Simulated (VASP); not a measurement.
TeRh under changes of volume

One of the cells (19.899 Å³/atom); the others are scaled copies at fixed shape and fractional positions:

```
Te Rh
1.0
     4.01642    0.00000    0.00000
    -2.00821    3.47833    0.00000
     0.00000    0.00000    5.69748
Te Rh
2 2
Cartesian
  2.0082 1.1594 4.2731
  0.0000 2.3189 1.4244
  0.0000 0.0000 2.8487
  0.0000 0.0000 0.0000
```

| Item | Value |
| --- | --- |
| Program | VASP 6.6.1 |
| Functional | PBE |
| Potentials or basis | VASP PAW PBE potentials, release 64 (Te, Rh_pv) |
| Cutoff | 520 eV |
| k mesh | 8 × 8 × 5 |
| Occupations | fermi-dirac, width 0.05 eV |
| Spin | no spin polarisation |

```csv
volume (Å³/atom),energy over the lowest point (meV/atom),pressure (GPa)
18.338,?,?
18.729,57.43,12.5
19.119,31.50,8.9
19.899,3.66,2.8
20.289,0.00,0.2
20.679,2.19,-2.0
```

Problem. What does the run at 18.338 Å³/atom give?

Solution. Energy over the lowest point 92.73 meV/atom; pressure 16.6 GPa.

Worked out: A Birch-Murnaghan fit of order 3 (a polynomial in V^(-2/3)) to the other rows has its minimum at 20.33 Å³/atom with B0 = V·E''(V) = 123 GPa and B' = 5.1 at fixed shape and positions, which overstates the stiffness. It gives 92.82 meV/atom at 18.338 Å³/atom, against the run's 92.73, and -dE/dV = 16.6 GPa, against 16.6.

Energies are extrapolated to zero smearing.

Run times: 6 timed runs behind this (PBE equation of state; inputs of 4 atoms) took 38 to 59 s of wall time each (median 44 s), on one MPI rank of Intel Xeon 6975P-C (Granite Rapids). Launch command: `mpirun -np 1 vasp_std > vasp.out`. The hosts were shared with other jobs.
